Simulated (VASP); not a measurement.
Input of a VASP 6.6.1 run:

Contents of run.py:

```python
from ase.calculators.vasp import Vasp
from ase.dft.bandgap import bandgap
from ase.io import read

atoms = read('LiBr.xyz')
calc = Vasp(
    directory='calc',
    xc='pbe',
    pp='PBE',
    setups='minimal',
    prec='Accurate',
    encut=500,
    ediff=1e-06,
    ismear=0,
    sigma=0.05,
    lreal=False,
    lasph=True,
    nelm=60,
    algo='Fast',
    isif=2,
    lwave=False,
    lcharg=False,
    kpts=[8, 8, 8],
    gamma=True,
    nbands=11,
)
atoms.calc = calc

print('energy (eV):', atoms.get_potential_energy())
print('free energy (eV):', atoms.get_potential_energy(force_consistent=True))
print('forces (eV/A):')
print(atoms.get_forces())
print('stress (eV/A^3, Voigt):', atoms.get_stress())
print('Fermi level (eV):', calc.get_fermi_level())
gap, top, bottom = bandgap(calc)
print('band gap (eV):', gap, 'from (spin, k, band)', top, 'to', bottom)
```

The input LiBr.xyz:

```xyz
2
Lattice="0.0000000000 2.7506500000 2.7506500000 2.7506500000 0.0000000000 2.7506500000 2.7506500000 2.7506500000 0.0000000000" Properties=species:S:1:pos:R:3 pbc="T T T"
Br     2.7506500000      2.7506500000      2.7506500000
Li     0.0000000000      0.0000000000      0.0000000000
```

Potentials or basis: VASP PAW PBE potentials, release 64 (Br, Li).

The run is started by

```bash
$ python run.py
```

Predict the pressure.

0.2 GPa.

What does it give for the band gap on the k mesh?

4.94 eV, direct.

A hybrid or GW would open this gap; PBE tends to underestimate it.

The PBE single point behind this (2 atoms in its input) took 7.8 s on one MPI rank of AMD EPYC 9R45 (Zen 5). The host was shared, so the time is rough.
